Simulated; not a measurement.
**Si with boron replacing Si, one structure, two calculations**

Cell: a supercell of Si (diamond type, Fd-3m) built from an entry of the Crystallography Open Database (COD), with the ions relaxed around the defect (PBE).

```
B Si
1.0
     0.00000    8.14068    8.14068
     8.14068    0.00000    8.14068
     8.14068    8.14068    0.00000
B Si
1 53
Cartesian
  4.0726 4.0726 4.0706
  6.7473 6.7473 4.0492
  9.5387 9.5387 4.0502
  6.7469 4.0510 6.7453
  9.5007 6.7833 6.7821
  12.2333 9.5380 6.7448
  9.5387 4.0515 9.5371
  12.2337 6.7468 9.5361
  14.9299 9.4958 9.4939
  4.0510 6.7469 6.7453
  6.7833 9.5007 6.7821
  9.5380 12.2333 6.7448
  6.7833 6.7833 9.4995
  9.5003 9.5003 9.4991
  12.2122 12.2122 9.4903
  9.5379 6.7466 12.2321
  12.2123 9.4916 12.2108
  14.9330 12.2124 12.2111
  4.0515 9.5387 9.5371
  6.7468 12.2337 9.5361
  9.4958 14.9299 9.4939
  6.7466 9.5379 12.2321
  9.4916 12.2123 12.2108
  12.2124 14.9330 12.2111
  9.4955 9.4955 14.9282
  12.2125 12.2125 14.9316
  14.9296 14.9296 14.9276
  2.8649 2.8649 2.8634
  5.2799 5.2799 2.8625
  8.1434 8.1434 2.7215
  5.2797 2.8641 5.2776
  8.1282 5.4309 5.4293
  10.8531 8.1553 5.4299
  8.1431 2.7234 8.1414
  10.8534 5.4313 8.1542
  13.5620 8.1427 8.1404
  2.8641 5.2797 5.2776
  5.4309 8.1282 5.4293
  8.1553 10.8531 5.4299
  5.4307 5.4307 8.1269
  8.1414 8.1414 8.1403
  10.8525 10.8525 8.1268
  8.1555 5.4312 10.8519
  10.8528 8.1279 10.8512
  13.5700 10.8545 10.8531
  2.7234 8.1431 8.1414
  5.4313 10.8534 8.1542
  8.1427 13.5620 8.1404
  5.4312 8.1555 10.8519
  8.1279 10.8528 10.8512
  10.8545 13.5700 10.8531
  8.1424 8.1424 13.5599
  10.8546 10.8546 13.5686
  13.5702 13.5702 13.5688
```

Atoms are numbered from 1 in the order listed; like atoms form one site, named after its first atom.

First run. Level of theory: DFT, PBE, plane waves and PAW, scalar-relativistic, collinear spin, 420 eV cutoff, Γ-centred 2×2×2 k-points, Fermi–Dirac smearing 0.01 eV. Start moments as typed (μB): 1 on each B, none on the rest.

| site | atom | V_zz (10²¹ V/m²) | η |
| --- | --- | --- | --- |
| B | 1 | <0.005 | – |
| Si2 | 2 | -0.48 | 0.98 |
| Si3 | 3 | -0.50 | 0.96 |
| Si5 | 5 | 0.091 | 0.16 |
| Si6 | 6 | -0.50 | 0.94 |
| Si9 | 9 | 0.13 | 0.01 |
| Si27 | 27 | 0.12 | 0.01 |
| Si28 | 28 | -2.34 | 0.00 |
| Si29 | 29 | -2.36 | 0.01 |
| Si30 | 30 | -0.29 | 0.87 |
| Si32 | 32 | 0.29 | 0.66 |
| Si33 | 33 | 0.28 | 0.62 |
| Si36 | 36 | -0.29 | 0.84 |
| Si42 | 42 | 0.29 | 0.61 |

Second run. The same atoms and settings, except that the functional is r2SCAN and the cutoff is 500 eV.

(1) What does the second run give?

## Answers

(1) 

```
site  atom    V_zz     η  change of V_zz
   B     1  <0.005     –            0.00
 Si2     2   -0.49  0.96           -0.01
 Si3     3   -0.51  0.95           -0.01
 Si5     5   0.086  0.18            0.00
 Si6     6   -0.51  0.93           -0.01
 Si9     9    0.12  0.01           -0.01
Si27    27    0.12  0.01            0.00
Si28    28   -2.34  0.00            0.00
Si29    29   -2.36  0.01            0.00
Si30    30   -0.29  0.81            0.00
Si32    32    0.29  0.65            0.00
Si33    33    0.28  0.61            0.00
Si36    36   -0.29  0.78            0.00
Si42    42    0.29  0.60            0.00
```

No V_zz moves by more than 0.02. The table leaves out 9 of the 23 sites, with |V_zz| up to 0.12; their tensors move by 0.01 at most along any direction. The statements above cover all sites.

The defect repeats with the cell of 54 atoms, so it feels its images: sites between two images don't show the values beside a lone defect, and zeros or small values of η there can come from the images' arrangement. The defect cell has no gap above 0.1 eV on its mesh, so the values can hang on the smearing and the k-mesh. The start moments die out, and the run ends without spin.
For the first run: The centre was started off its lattice site, so that it could distort.
For the second run: The program didn't check the stability of this electronic state in full, so a lower one may lie near.

Of two timed runs behind this (inputs of 54 atoms), the shorter took 3.9 min of wall time and the longer 5.1 min, on 4 threads of Arm Neoverse V1. Launch command: `dft run input.yaml --threads 4 --pin off --max-ram 10240MiB --backend cpu --events-out ev --progress --plain --runs-dir out`. The hosts were shared with other jobs. The program was a development build.
